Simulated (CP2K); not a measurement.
The system is SnS.

```
Sn S
1.0
     6.10320    0.00000    0.00000
    -4.69362    3.90115    0.00000
     0.00000    0.00000    4.17700
Sn S
2 2
Cartesian
  -3.3980 3.4330 3.1327
  4.8076 0.4681 1.0442
  -0.9255 2.5397 3.1327
  2.3351 1.3615 1.0442
```

Measurements of this composition are mostly on another form, of space group No. 62.

* Program: CP2K 2026.2
* Task: single point
* Functional: PBE
* Potentials or basis: POTENTIAL_UZH Sn GTH-PBE-q4, S GTH-PBE-q6; TZVP-MOLOPT-PBE-GTH basis
* Density cutoff: 6123 eV
* k mesh: 7 × 7 × 7
* Occupations: fermi-dirac, width 0.05 eV
* Spin: no spin polarisation

On this cell: pressure -0.3 GPa; largest force 0.323 eV/Å; band gap on the k mesh 0.85 eV, indirect (least direct gap 0.96 eV).

The same run follows on a disturbed copy (atoms moved at random, drawn with an rms of 0.05 Å):

```xyz
4
Lattice="6.1032 0.0000 0.0000 -4.6936 3.9012 0.0000 0.0000 0.0000 4.1770" Properties=species:S:1:pos:R:3 pbc="T T T"
Sn   -3.3721    3.4535    3.1304
Sn    4.8180    0.4294    1.0654
S    -0.9364    2.5734    3.1298
S     2.3198    1.3809    1.0504
```

Question: What changes?

Answer: The energy moves by +2.0 meV/atom; pressure -0.3 GPa; largest force 0.474 eV/Å; band gap on the k mesh 0.84 eV, indirect (least direct gap 0.95 eV).

Forces on the atoms (eV/Å):
```
Sn   0.156 -0.044  0.013
Sn  -0.452  0.142 -0.002
S    0.205 -0.084  0.006
S    0.092 -0.014 -0.018
```

Stress tensor (GPa, compression positive):
```
 0.78 -0.62  0.04
-0.62 -0.84 -0.04
 0.04 -0.04 -0.88
```

Caveats: spin-orbit coupling is left out, which moves the levels of the heavy elements; an odd mesh through Γ misses points on the zone boundary, where band edges often lie; the cell was measured hot, at 905 K; the basis of atomic orbitals isn't converged, which shifts pressures, moduli and gaps.

Timing: of two timed runs behind this (PBE single point; inputs of 4 atoms), the shorter needed 30 s of wall time and the longer 34 s, on one thread of Arm Neoverse V2. Launch command: `OMP_NUM_THREADS=1 cp2k.psmp -i sns_scf.inp -o sns_scf.out`. The hosts were shared with other jobs, which can slow a run.
